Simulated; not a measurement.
# LiHg: lattice vibrations and screening, part 2 of 2

The task, for LiHg: find the equilibrium cell, relax to small forces and stress and get the zone-centre modes.

DFT PBEsol, scalar-relativistic, plane waves, PAW. The steps go on from the part before.

**4. Relaxing to 0.001 eV/Å, with the smearing for a metal**

Response runs need a geometry at rest under their own mesh and occupations; hence this stricter relaxation.

input.yaml

```yaml
crystal:
  lattice:
    - [3.2580841747, 0.0, 0.0]
    - [0.0, 3.2580841747, 0.0]
    - [0.0, 0.0, 3.2580841747]
  atoms:
    - { symbol: Li, position: [0.0, 0.0, 0.0] }
    - { symbol: Hg, position: [0.5, 0.5, 0.5] }
basis:
  ecutwfc: 420
kpoints:
  mp_grid: { grid: [12, 12, 12] }
hamiltonian:
  xc: pbesol
scf:
  occupations: { method: fermi_dirac, width: 0.15 }
output:
  forces: true
  stress: true
  eigenvalues: true
  write_density: true
  write_potential: true
  elf: true
  volumetric_format: npy
relax:
  adjacent_minimum: "off"
  f_tol: 0.001
  max_steps: 60
  cell: { stress_tol: 0.01 }
```

Started as:

```
$ dft run input.yaml --threads 1 --pin off --max-ram 2560MiB --backend cpu --events-out ev --progress --plain --runs-dir out
```

Standard output:

```text
Warning: RAYON_NUM_THREADS=1 ignored (pool sized by the plan → 1); use --threads N
Engine: dft, x86_64-unknown-linux-gnu
Pseudopotentials: kind: paw
Pseudopotential: Li, paw, valence charge 3, recommended cutoff 420 eV (normal), Li.paw
Pseudopotential: Hg, paw, valence charge 20, recommended cutoff 420 eV (normal), Hg.paw
Functional definition: PBEsol
  exchange = pbesol_x
  correlation = pbesol_c
Crystal: 2 atoms, lattice volume = 34.585 Å³
Basis set: ecut = 420 eV, 691 PW (Γ), exchange–correlation on 48×48×48 points (8 copies of the dense FFT grid, shifted against one another)
Bands: 16, of which v1, the nominal top of the filled ones, is band 12 counted from 1 (11 counted from 0)
Symmetry: 48 space group operations
Space group: Pm-3m (ITA 221), of the structure as read, at distance tolerance 3.3e-5 Å
k-points: 84 of 1728
Non-local potential: Li, projectors of the file, l = 0: 3, l = 1: 2, l = 2: 1
Non-local potential: Hg, projectors of the file, l = 0: 3, l = 1: 2, l = 2: 2, l = 3: 1
PAW form: soft (Blöchl's): semilocal exchange-correlation on the pseudo side does not see the compensation charge
PAW frozen core: Hg, regenerated for the run's functional, and the local potential with it (the file was generated under x = pbe(κ = 0.804, μ = 0.2195149727645171), c = pbe(β = 0.06672455060314922))
PAW one-centre angular grid: Li, 110 points (default); XC on 64 Gauss nodes
PAW one-centre angular grid: Hg, 590 points (default); XC on 64 Gauss nodes
Initial density: superposition of atomic densities (neutral atoms: chi_scale 0, normalization atom), corrected by the library's trained network
Initial wavefunctions: pseudopotential atomic-orbital guess
Functional: x = pbesol(κ = 0.804, μ = 0.12345679012345678), c = pbesol(β = 0.046)
SCF iter   1: F=—  HF=-13871.878380 eV  |F-HF|=—  |Δ(HF+E_count)|=         —  Δρ=3.19e-3  dr2=3.25e-3  ethr=1.77e-3  ⟨swp⟩=5.0  Hψ=6073  notcnv=0
preconditioner: auto → none  [metal: Δε(μ)=0.143 eV  Ē_g=13.018 eV  σ=0.150 eV  W_gap=0.23  n_scr=6 (ndim 8)  ℏωp=22.8 eV  f_vac=0.000  D(μ)=0.61/eV (n_scr^D=0)  sad-step TF]
SCF iter   2: F=—  HF=-13871.877323 eV  |F-HF|=—  |Δ(HF+E_count)|=   1.06e-3  Δρ=1.37e-3  dr2=5.59e-4  ethr=1.41e-5  ⟨swp⟩=2.1  Hψ=2625  notcnv=0
SCF iter   3: F=—  HF=-13871.876987 eV  |F-HF|=—  |Δ(HF+E_count)|=   3.36e-4  Δρ=2.09e-4  dr2=1.24e-5  ethr=2.43e-6  ⟨swp⟩=2.0  Hψ=1854  notcnv=0
SCF iter   4: F=—  HF=-13871.876985 eV  |F-HF|=—  |Δ(HF+E_count)|=   2.06e-6  Δρ=1.16e-4  dr2=4.81e-6  ethr=5.38e-8  ⟨swp⟩=2.0  Hψ=1851  notcnv=0
iter 5 did not close the SCF: its close was put off for the readings that it lacked (scf_convergence_deferred on its scf_iter line)
SCF iter   5: F=-13871.876984 eV  HF=-13871.876984 eV  |F-HF|=1.60e-8  |Δ(HF+E_count)|=   1.35e-6  Δρ=1.33e-5  dr2=5.17e-8  ethr=2.09e-8  ⟨swp⟩=2.1  Hψ=1939  notcnv=0
SCF iter   6: F=-13871.876984 eV  HF=-13871.876984 eV  |F-HF|=9.70e-10  |Δ(HF+E_count)|=   4.98e-9  Δρ=1.57e-6  dr2=1.12e-9  ethr=2.25e-10  ⟨swp⟩=5.1  Hψ=6897  notcnv=0
SCF 1 converged in 6 iterations: F = -13871.876984 eV  dr2 = 1.12e-9
relax step   1: F+E_penalty+E_count = -13871.87698355 eV  Δ(F+E_penalty+E_count) = +0.000e0 eV  max|allowed force component| = 1.526e-28 eV/Å  Δτ_max = 0.0000 Å  P = +0.075 GPa  Ω = 34.585 Å³  (6 SCF iters, dr2 threshold 1.00e-7 eV, accepted)
Crystal: 2 atoms, lattice volume = 34.672 Å³
Initial density: handed on by an earlier stage of this run
Initial wavefunctions: those handed on with the density
iter 1 solved again at ethr=5.11e-8 eV; its pass at ethr=3.10e-3 eV (dr2=1.17e-5 eV) is discarded
SCF iter   1: F=—  HF=-13871.876991 eV  |F-HF|=—  |Δ(HF+E_count)|=         —  Δρ=1.67e-4  dr2=1.81e-5  ethr=5.11e-8  ⟨swp⟩=2.2  Hψ=7566  notcnv=0
preconditioner: auto → none  [metal: Δε(μ)=0.144 eV  Ē_g=13.039 eV  σ=0.150 eV  W_gap=0.23  n_scr=6 (ndim 8)  ℏωp=22.7 eV  f_vac=0.000  D(μ)=0.61/eV (n_scr^D=0)]
SCF iter   2: F=—  HF=-13871.876981 eV  |F-HF|=—  |Δ(HF+E_count)|=   9.73e-6  Δρ=9.37e-5  dr2=1.88e-6  ethr=5.11e-8  ⟨swp⟩=2.0  Hψ=1896  notcnv=0
SCF iter   3: F=—  HF=-13871.876981 eV  |F-HF|=—  |Δ(HF+E_count)|=   6.67e-7  Δρ=2.45e-5  dr2=1.74e-7  ethr=8.18e-9  ⟨swp⟩=2.1  Hψ=2196  notcnv=0
SCF iter   4: F=-13871.876981 eV  HF=-13871.876981 eV  |F-HF|=9.08e-10  |Δ(HF+E_count)|=   7.79e-8  Δρ=4.02e-6  dr2=2.84e-9  ethr=6.04e-11  ⟨swp⟩=5.1  Hψ=7028  notcnv=0
SCF 2 converged in 4 iterations: F = -13871.876981 eV  dr2 = 2.84e-9
relax step   2: F+E_penalty+E_count = -13871.87698075 eV  Δ(F+E_penalty+E_count) = +2.799e-6 eV  max|allowed force component| = 2.120e-30 eV/Å  Δτ_max = 0.0000 Å  P = -0.023 GPa  Ω = 34.672 Å³  energy of the carried Pulay correction = -1.658e-5 eV  (4 SCF iters, dr2 threshold 1.39e-8 eV, accepted)
Crystal: 2 atoms, lattice volume = 34.651 Å³
iter 1 solved again at ethr=2.80e-9 eV; its pass at ethr=3.10e-3 eV (dr2=6.44e-7 eV) is discarded
SCF iter   1: F=—  HF=-13871.876990 eV  |F-HF|=—  |Δ(HF+E_count)|=         —  Δρ=3.98e-5  dr2=1.01e-6  ethr=2.80e-9  ⟨swp⟩=2.2  Hψ=7542  notcnv=0
preconditioner: auto → none  [metal: Δε(μ)=0.144 eV  Ē_g=13.038 eV  σ=0.150 eV  W_gap=0.23  n_scr=6 (ndim 8)  ℏωp=22.7 eV  f_vac=0.000  D(μ)=0.61/eV (n_scr^D=0)]
SCF iter   2: F=—  HF=-13871.876986 eV  |F-HF|=—  |Δ(HF+E_count)|=   4.19e-6  Δρ=2.15e-5  dr2=1.04e-7  ethr=2.80e-9  ⟨swp⟩=2.0  Hψ=1899  notcnv=0
SCF iter   3: F=—  HF=-13871.876986 eV  |F-HF|=—  |Δ(HF+E_count)|=   3.74e-8  Δρ=5.15e-6  dr2=8.00e-9  ethr=4.51e-10  ⟨swp⟩=2.1  Hψ=2167  notcnv=0
SCF iter   4: F=-13871.876986 eV  HF=-13871.876986 eV  |F-HF|=3.82e-11  |Δ(HF+E_count)|=   3.92e-9  Δρ=7.00e-7  dr2=9.39e-11  ethr=5.87e-12  ⟨swp⟩=6.1  Hψ=6036  notcnv=0
SCF 3 converged in 4 iterations: F = -13871.876986 eV  dr2 = 9.39e-11
relax step   3: F+E_penalty+E_count = -13871.87698621 eV  Δ(F+E_penalty+E_count) = -5.458e-6 eV  max|allowed force component| = 8.413e-30 eV/Å  Δτ_max = 0.0000 Å  P = -0.000 GPa  Ω = 34.651 Å³  energy of the carried Pulay correction = -1.264e-5 eV  (4 SCF iters, dr2 threshold 1.35e-9 eV, accepted)
Initial wavefunctions: pseudopotential atomic-orbital guess (no wavefunctions were taken with the density)
iter 1 solved again at ethr=7.61e-9 eV; its pass at ethr=3.10e-3 eV (dr2=1.75e-6 eV) is discarded
SCF iter   1: F=—  HF=-13871.876999 eV  |F-HF|=—  |Δ(HF+E_count)|=         —  Δρ=2.67e-6  dr2=5.09e-10  ethr=7.61e-9  ⟨swp⟩=3.8  Hψ=9856  notcnv=0
SCF iter   2: F=—  HF=-13871.876995 eV  |F-HF|=—  |Δ(HF+E_count)|=   3.87e-6  Δρ=1.34e-6  dr2=1.47e-10  ethr=2.21e-12  ⟨swp⟩=2.5  Hψ=2386  notcnv=0
SCF iter   3: F=—  HF=-13871.876995 eV  |F-HF|=—  |Δ(HF+E_count)|=  4.91e-11  Δρ=5.87e-7  dr2=2.38e-11  ethr=6.39e-13 (applied; sched 1.00e-12)  ⟨swp⟩=2.1  Hψ=1825  notcnv=0
SCF iter   4: F=-13871.876995 eV  HF=-13871.876995 eV  |F-HF|=0.00e0  |Δ(HF+E_count)|=  1.64e-11  Δρ=5.95e-8  dr2=5.57e-13  ethr=1.00e-12  ⟨swp⟩=3.0  Hψ=5722  notcnv=0
SCF 4 converged in 4 iterations: F = -13871.876995 eV  dr2 = 5.57e-13
relax step   4: F+E_penalty+E_count = -13871.87699508 eV  Δ(F+E_penalty+E_count) = -8.874e-6 eV  max|allowed force component| = 3.698e-30 eV/Å  Δτ_max = 0.0000 Å  P = -0.000 GPa  Ω = 34.651 Å³  stress off target by 2.15e-4 GPa  SCF on the basis re-selected at this cell (its energy is not comparable with the rows above)  (4 SCF iters)
basis re-selected at this cell: Δ(F+E_penalty+E_count) = -8.874e-6 eV, ΔP = -0.000 GPa vs the last step (what re-selecting the basis moved, of the pressure what is left beyond the Pulay correction that the steps carried, after the strain that the cell walked since its last selection, with what the two solves' SCF thresholds leave and, on support functions, any second-order correction that the steps lacked; it is no measure of the basis error at this ecutwfc). This SCF's stress stands 2.15e-4 GPa from its target on what of the cell is left free (relax.cell.stress_tol is 1.00e-2 GPa) and its largest allowed force component is 3.70e-30 eV/Å (relax.f_tol is 1.00e-3 eV/Å): within both
SCF converged after 4 iterations
Free energy (F): -13871.876995 eV
Harris-Foulkes:  -13871.876995 eV  (|F-HF|=0.00e0)
Internal energy: -13871.831297 eV  (E = F + TS)
E sigma→0 (E₀):  -13871.854146 eV
Entropy (-TS):   -0.045698 eV (-22.849 meV/atom)
Fermi energy:    11.458216 eV
--- Per-component energies (eV) ---
  E_band       = -524.259239
  E_kinetic    = 626.784821
  E_local      = -2968.874542  (includes V_loc(G=0)·N_el)
  E_nonlocal   = 41.343079
  E_hartree    = 1254.042448
  E_xc         = -230.646934
  E_vxc        = -276.911166  (∫ρ·V_xc dr)
  E_paw        = -9819.506333  (= ΣΔE_a)
  E_vpaw       = -454.687220  (= ΣTr[D̂ρ^β])
  E_aug_tail   = 0.000880  (compensation charges beyond the density's cutoff)
  E_ewald      = -2775.303368
  E_core_change = 0.328651  (= ΣΔE_core)
  E_smearing   = -0.045698  (= −TS)
  E_closure    = -0.000000  (closes the sum)
  Σ components = -13871.876995   (vs F -13871.876995, Δ=0.00e0)
--- Forces (eV/Å), atoms counted from 1 ---
  atom   1  Li     0.00000000     0.00000000    -0.00000000
  atom   2  Hg     0.00000000    -0.00000000     0.00000000
  max |Σ_I F_I| component: 7.33e-30 eV/Å
--- Stress (GPa, compression-positive) ---
       -0.000215       0.000000      -0.000000
       -0.000000      -0.000215       0.000000
       -0.000000       0.000000      -0.000215
  P = ⅓ Tr σ = -0.0002 GPa (-0.002 kbar)
--- Band table (eV; the first three rows and the last of 84) ---
  k-point 0: bands = ["-103.9434", "-52.3024", "-52.3024", "-52.3024", "-34.1423", "3.0760", "3.4570", "3.4570", "4.7218", "4.7218", "4.7218", "16.6700", "16.6700", "16.6700", "21.8776", "21.8776"]
  k-point 1: bands = ["-103.9434", "-52.3035", "-52.3023", "-52.3023", "-34.1420", "3.1615", "3.4656", "3.5159", "4.6886", "4.6886", "4.7247", "15.9544", "16.8210", "16.8210", "21.8529", "22.3736"]
  k-point 2: bands = ["-103.9433", "-52.3063", "-52.3021", "-52.3021", "-34.1413", "3.3032", "3.4895", "3.8003", "4.5998", "4.5998", "4.7326", "14.4585", "17.2623", "17.2623", "21.7821", "22.5902"]
  k-point 83: bands = ["-103.9425", "-52.3157", "-52.3157", "-52.3157", "-34.1317", "3.5754", "3.5754", "3.5754", "5.2142", "5.2142", "12.7097", "13.8795", "13.8795", "13.8795", "16.7444", "16.7444"]
--- Relaxed structure (3 steps of the walk, 3 accepted, 1 SCFs on fresh bases) ---
  F+E_penalty+E_count = -13871.87699508 eV   max|allowed force component| = 3.698e-30 eV/Å   (the final SCF, on the basis selected at the relaxed cell)
  cell:  # Å, volume = 34.6510 Å³
    - [3.260156579229728, 6.419766481290786e-35, -6.419766481290786e-35]
    - [1.2839532962581572e-34, 3.260156579229728, 0.0]
    - [-6.419766481290786e-35, 0.0, 3.260156579229728]
  atoms:
    - { symbol: Li, position: [-2.4630143578297614e-35, 1.9704114863411373e-35, -9.852057431681046e-36] }
    - { symbol: Hg, position: [0.5, 0.5, 0.5] }
```

Wall time 11 s (1 thread of an x86-64 CPU, shared host); peak memory 0.4 GiB.

The steps of the relaxation:

| step | energy from step 1 (eV/cell) | largest force component (eV/Å) | pressure (GPa) | volume (Å³) |
| --- | --- | --- | --- | --- |
| 1 | 0.0000 | 0.0000 | 0.07 | 34.58 |
| 2 | 0.0000 | 0.0000 | -0.02 | 34.67 |
| 3 | 0.0000 | 0.0000 | 0.00 | 34.65 |
| 4 | 0.0000 | 0.0000 | 0.00 | 34.65 |

Step 1 is the start. Step 4 repeats the geometry before it on a plane-wave basis chosen anew for that cell, so its energy need not be comparable with the rows above.

|  | before | after | change |
| --- | --- | --- | --- |
| a (Å) | 3.258 | 3.260 | +0.1 % |
| b (Å) | 3.258 | 3.260 | +0.1 % |
| c (Å) | 3.258 | 3.260 | +0.1 % |
| volume (Å³/atom) | 17.29 | 17.33 | +0.2 % |
| shortest distance (Å) | 2.822 | 2.823 | +0.1 % |
| space group (0.01 Å) | Pm-3m | Pm-3m | same |

Forces and stress were held to the start's 48 operations: a distortion of lower symmetry was not tested.

Density in a lattice plane of the grid's cell (edges 3.26 and 3.26 Å, at 0.000 of the third edge), which holds Li.

Ten even steps from ' ' (0.06 e/Å³) to '@' (9.43 e/Å³):
```
##**==..                                  ..==**
==--::                                      ::--
....                                          ..
                                                
                                                
                                                
                                                
                                                
                                                
                                                
                                                
                                                
                                                
                                                
                                                
                                                
....                                          ..
==--::                                      ::--
##**==..                                  ..==**
@@%%++::                                  ::++%%
```
Columns run along the first of these edges and rows up along the second, over one cell in 24 and 20 even steps from the bottom left corner. Atoms in the plane (fractional): Li at (1.00, 1.00).

ELF in the same plane.

Ten even steps from ' ' (0.01) to '@' (1.00):
```
@@@@@@##::        ..............        ::##@@@@
@@%%##==..      ..................      ..==##%%
++==--..        ....::::::::::....        ..--==
....          ....::::::::::::::....          ..
            ....::::::::::::::::::....          
        ....::::::::::::::::::::::::::....      
  ........::::::::::::::::::::::::::::::........
........::::::::::::::::::::::::::::::::::......
......::::::::::::::::::::::::::::::::::::::....
......::::::::::::::::::::::::::::::::::::::....
......::::::::::::::::::::::::::::::::::::::....
........::::::::::::::::::::::::::::::::::......
  ........::::::::::::::::::::::::::::::........
        ....::::::::::::::::::::::::::....      
            ....::::::::::::::::::....          
....          ....::::::::::::::....          ..
++==--..        ....::::::::::....        ..--==
@@%%##==..      ..................      ..==##%%
@@@@@@##::        ..............        ::##@@@@
@@@@@@%%--..      ..............      ..--%%@@@@
```
Columns run along the first of these edges and rows up along the second, over one cell in 24 and 20 even steps from the bottom left corner. Atoms in the plane (fractional): Li at (1.00, 1.00).

Both are smooth fields of the valence electrons: close to the nuclei they are not physical.

**5. Linear response at Γ**

input.yaml

```yaml
crystal:
  lattice:
    - [3.2601565792, 0.0, 0.0]
    - [0.0, 3.2601565792, 0.0]
    - [0.0, 0.0, 3.2601565792]
  atoms:
    - { symbol: Li, position: [0.0, 0.0, 0.0] }
    - { symbol: Hg, position: [0.5, 0.5, 0.5] }
basis:
  ecutwfc: 420
kpoints:
  mp_grid: { grid: [12, 12, 12] }
hamiltonian:
  xc: pbesol
scf:
  occupations: { method: fermi_dirac, width: 0.15 }
output:
  eigenvalues: true
phonons:
  method: dfpt
  eigenvectors: true
```

Started as:

```
$ dft run input.yaml --threads 1 --pin off --max-ram 2560MiB --backend cpu --events-out ev --progress --plain --runs-dir out
```

Standard output:

```text
Warning: RAYON_NUM_THREADS=1 ignored (pool sized by the plan → 1); use --threads N
[... 7 set-up lines as earlier in the session ...]
Crystal: 2 atoms, lattice volume = 34.651 Å³
Basis set: ecut = 420 eV, 691 PW (Γ), exchange–correlation on 48×48×48 points (8 copies of the dense FFT grid, shifted against one another)
Bands: 16, of which v1, the nominal top of the filled ones, is band 12 counted from 1 (11 counted from 0)
[... 1 set-up line as earlier in the session ...]
k-points: 196 of 1728 (irreducible under 8 space group operations, time reversal used)
[... 9 set-up lines as earlier in the session ...]
SCF iter   1: F=—  HF=-13871.878391 eV  |F-HF|=—  |Δ(HF+E_count)|=         —  Δρ=3.18e-3  dr2=3.25e-3  ethr=1.77e-3  ⟨swp⟩=5.0  Hψ=14126  notcnv=0
preconditioner: auto → none  [metal: Δε(μ)=0.143 eV  Ē_g=13.005 eV  σ=0.150 eV  W_gap=0.23  n_scr=6 (ndim 8)  ℏωp=22.7 eV  f_vac=0.000  D(μ)=0.61/eV (n_scr^D=0)  sad-step TF]
SCF iter   2: F=—  HF=-13871.877326 eV  |F-HF|=—  |Δ(HF+E_count)|=   1.06e-3  Δρ=1.37e-3  dr2=5.60e-4  ethr=1.41e-5  ⟨swp⟩=2.2  Hψ=6144  notcnv=0
SCF iter   3: F=—  HF=-13871.876994 eV  |F-HF|=—  |Δ(HF+E_count)|=   3.32e-4  Δρ=2.08e-4  dr2=1.23e-5  ethr=2.44e-6  ⟨swp⟩=2.0  Hψ=4329  notcnv=0
SCF iter   4: F=—  HF=-13871.876994 eV  |F-HF|=—  |Δ(HF+E_count)|=   1.58e-7  Δρ=1.15e-4  dr2=4.75e-6  ethr=5.36e-8  ⟨swp⟩=2.0  Hψ=4326  notcnv=0
SCF iter   5: F=—  HF=-13871.876990 eV  |F-HF|=—  |Δ(HF+E_count)|=   3.85e-6  Δρ=1.31e-5  dr2=4.96e-8  ethr=2.07e-8  ⟨swp⟩=2.2  Hψ=4593  notcnv=0
SCF iter   6: F=—  HF=-13871.876995 eV  |F-HF|=—  |Δ(HF+E_count)|=   4.85e-6  Δρ=1.55e-6  dr2=1.04e-9  ethr=2.15e-10  ⟨swp⟩=2.0  Hψ=4481  notcnv=0
SCF iter   7: F=-13871.876995 eV  HF=-13871.876995 eV  |F-HF|=3.64e-12  |Δ(HF+E_count)|=  4.60e-10  Δρ=1.22e-7  dr2=2.48e-12  ethr=1.00e-12  ⟨swp⟩=4.1  Hψ=14240  notcnv=0
SCF 1 converged in 7 iterations: F = -13871.876995 eV  dr2 = 2.48e-12
DFPT response loops at Γ: preconditioner auto → Kerker (q_TF=auto, 2.548 Å⁻¹) (partly filled bands, converged f_vac=0.000); β = 1.00, the filter's whole step (`scf.mixing.beta` (0.50) is not read by the response loops under this deck's `scf.mixing.preconditioner`; to damp them name `kerker` or `kerker_dos`, under which they read `scf.mixing.beta`, and type it under 1.00, their step now; both keys bind the ground state too); Broyden in place of MSR1
SCF converged after 7 iterations
Free energy (F): -13871.876995 eV
Harris-Foulkes:  -13871.876995 eV  (|F-HF|=3.64e-12)
Internal energy: -13871.831297 eV  (E = F + TS)
E sigma→0 (E₀):  -13871.854146 eV
Entropy (-TS):   -0.045698 eV (-22.849 meV/atom)
Fermi energy:    11.458216 eV
--- Per-component energies (eV) ---
  E_band       = -524.259253
  E_kinetic    = 626.784831
  E_local      = -2968.874575  (includes V_loc(G=0)·N_el)
  E_nonlocal   = 41.343080
  E_hartree    = 1254.042475
  E_xc         = -230.646937
  E_vxc        = -276.911170  (∫ρ·V_xc dr)
  E_paw        = -9819.506335  (= ΣΔE_a)
  E_vpaw       = -454.687209  (= ΣTr[D̂ρ^β])
  E_aug_tail   = 0.000880  (compensation charges beyond the density's cutoff)
  E_ewald      = -2775.303368
  E_core_change = 0.328651  (= ΣΔE_core)
  E_smearing   = -0.045698  (= −TS)
  E_closure    = -0.000000  (closes the sum)
  Σ components = -13871.876995   (vs F -13871.876995, Δ=0.00e0)
--- Band table (eV; the first three rows and the last of 196) ---
  k-point 0: bands = ["-103.9434", "-52.3024", "-52.3024", "-52.3024", "-34.1423", "3.0760", "3.4570", "3.4570", "4.7218", "4.7218", "4.7218", "16.6700", "16.6700", "16.6700", "21.8776", "21.8776"]
  k-point 1: bands = ["-103.9434", "-52.3035", "-52.3023", "-52.3023", "-34.1420", "3.1615", "3.4656", "3.5159", "4.6886", "4.6886", "4.7247", "15.9544", "16.8210", "16.8210", "21.8529", "22.3736"]
  k-point 2: bands = ["-103.9433", "-52.3063", "-52.3021", "-52.3021", "-34.1413", "3.3032", "3.4895", "3.8003", "4.5998", "4.5998", "4.7326", "14.4585", "17.2623", "17.2623", "21.7821", "22.5902"]
  k-point 195: bands = ["-103.9425", "-52.3157", "-52.3157", "-52.3157", "-34.1317", "3.5754", "3.5754", "3.5754", "5.2142", "5.2142", "12.7097", "13.8795", "13.8795", "13.8795", "16.7444", "16.7444"]
--- Phonons (Γ-DFPT): 2 representative perturbations + reference, on 196 of 1728 k-points (Σ response iterations 6) ---
  k mesh reduced under 8 symmetry operations, with k and −k counted as one. Each operation leaves every solved perturbation unchanged. A smaller set is not used because it would not reduce the number of displacements times k-points to solve
  ASR residual: 4.079e-5 → 0.000e0 eV/Å²; symmetrization residual: 1.044e-6 eV/Å²
  ASR residual per site (eV/Å²): 7.27e-6 4.08e-5
  Γ frequencies (cm⁻¹): 0.00 0.00 0.00 274.62 274.62 274.62
  non-analytic LO–TO correction: not included (Born effective charges unavailable; polar crystals: no LO–TO splitting at Γ)
```

It took 19 s on 1 thread of an x86-64 CPU, shared host; peak memory 0.62 GiB.

Optical levels at the zone centre, without the three acoustic modes (i: imaginary):

```csv
cm⁻¹,meV,modes
275,34.0,3
```

Displacements in the lowest optical mode (275 cm⁻¹), eigenvector over the root of the mass, scaled so that the longest move is 1. It is one member of a degenerate level, so its direction within the level is arbitrary.

```csv
atom,x,y,z
Li1,0.00,0.00,1.00
Hg2,0.00,0.00,-0.03
```

**6. Outcome**

This closing draws on all 2 parts. Changes of volume or cell count from the first structure of part 1.

```
                                                               quantity                                                                      value
                                                           relaxed cell  a = 3.260 Å, b = 3.260 Å, c = 3.260 Å, α = 90.00°, β = 90.00°, γ = 90.00°
                                                   space group (0.01 Å)                                                            Pm-3m (No. 221)
                                                                 volume                                                              17.33 Å³/atom
formation energy (elements from runs with the same settings, not shown)                                                              -0.42 eV/atom
                                                     optical modes at Γ                                                                   275 cm⁻¹
```

**Reading.** Relaxation lowered the volume by 2.4 %. The start is a reported cell, which holds thermal expansion that this zero-temperature run lacks. No zone-centre mode is imaginary. That tests stability at Γ alone. Spin-orbit coupling is left out for Hg. In a metal such response values depend on mesh and smearing, which were not converged here.

Hardware used for the timed runs behind this: one thread of Arm Neoverse V1 (where recorded). Some machines were shared, and the program was a development build.
